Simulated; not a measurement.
Electrostatic potentials at the S nuclei in CdAg2GeS4

Cell: a Materials Project structure (computed, not necessarily an observed phase), atoms as given.

Space group Pmn2_1 (No. 31); a = 7.7880, b = 7.0445, c = 6.6362 Å.

| site | Wyckoff | site symmetry | x | y | z |
| --- | --- | --- | --- | --- | --- |
| Cd | 2a | m.. | 0.0000 | 0.1445 | 0.0158 |
| Ag | 4b | 1 | 0.2430 | 0.3238 | 0.4947 |
| Ge | 2a | m.. | 0.5000 | 0.1737 | 0.0121 |
| S9 | 2a | m.. | 0.0000 | 0.8199 | 0.1766 |
| S10 | 4b | 1 | 0.7685 | 0.6663 | 0.6191 |
| S11 | 2a | m.. | 0.0000 | 0.1212 | 0.6310 |

One atom of each set is listed.

Level of theory: DFT, r2SCAN, plane waves and PAW, scalar-relativistic, 500 eV cutoff, Γ-centred 4×4×4 k-points, Fermi–Dirac smearing 0.02 eV.

The potential at a nucleus is that of all electrons and the other nuclei. A higher potential binds the core electrons more strongly, so differences between sites of one element are the initial-state part of core-level shifts.

Task: Rank the S sites by the potential at the nucleus, lowest first, and give each against the lowest.
A. S10: 1 Ge at 2.24 Å, 2 Ag at 2.50–2.55 Å, 1 Cd at 2.57 Å
B. S9: 1 Ge at 2.23 Å, 1 Cd at 2.52 Å, 2 Ag at 2.55 Å
C. S11: 1 Ge at 2.22 Å, 2 Ag at 2.54 Å, 1 Cd at 2.56 Å

Result: B (0.00 V), C (0.10 V), A (0.19 V).

Time and hardware: the run behind this (16 atoms in its input) needed 4.6 min of wall time on one thread of Arm Neoverse V2. Launch command: `dft run input.yaml --threads 1 --pin off --max-ram 2560MiB --backend cpu --events-out ev --progress --plain --runs-dir out`. The host was shared, and the program was a development build.
